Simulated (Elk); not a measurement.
**SnAs in Elk: convergence with k mesh**

The system is SnAs.

```
Sn As
1.0
     0.00000    2.84050    2.84050
     2.84050    0.00000    2.84050
     2.84050    2.84050    0.00000
Sn As
1 1
Direct
  0.00000 0.00000 0.00000
  0.50000 0.50000 0.50000
```

| Item | Value |
| --- | --- |
| Program | Elk 11.2.3 (patched build) |
| Task | convergence study |
| Functional | PBE |
| Potentials or basis | APW+lo |
| rgkmax | 8 |
| k mesh | 2 × 2 × 2 |
| Occupations | fermi-dirac, width 0.05 eV |
| Spin | no spin polarisation |

These are the settings of the first run; the series varies k mesh, with any setting tied to it.

Hardware: 4 threads of Arm Neoverse V1 (shared host).

```
      k mesh  energy less the tightest run, at zero smearing (meV/atom)  SCF cycles  CPU time (s)  peak memory (GiB)
   2 × 2 × 2                                                     980.72          17           7.6               0.13
   3 × 3 × 3                                                     120.99          17           8.3               0.11
   4 × 4 × 4                                                      -7.13          17            11               0.11
   5 × 5 × 5                                                      23.42          17            13               0.11
   6 × 6 × 6                                                      24.90          17            17               0.11
   8 × 8 × 8                                                      22.27          17            26               0.12
10 × 10 × 10                                                       8.66          17            39               0.12
12 × 12 × 12                                                       0.00          17            57               0.13
```

Not settled before the last step: the energy (to 1 meV/atom). Meshes of other sizes hit other points, so gaps and Fermi surfaces needn't settle smoothly. The tightest run that finished is the yardstick and may itself not be fully converged.

Caveat, for the tightest run too: some core charge leaks from the spheres.
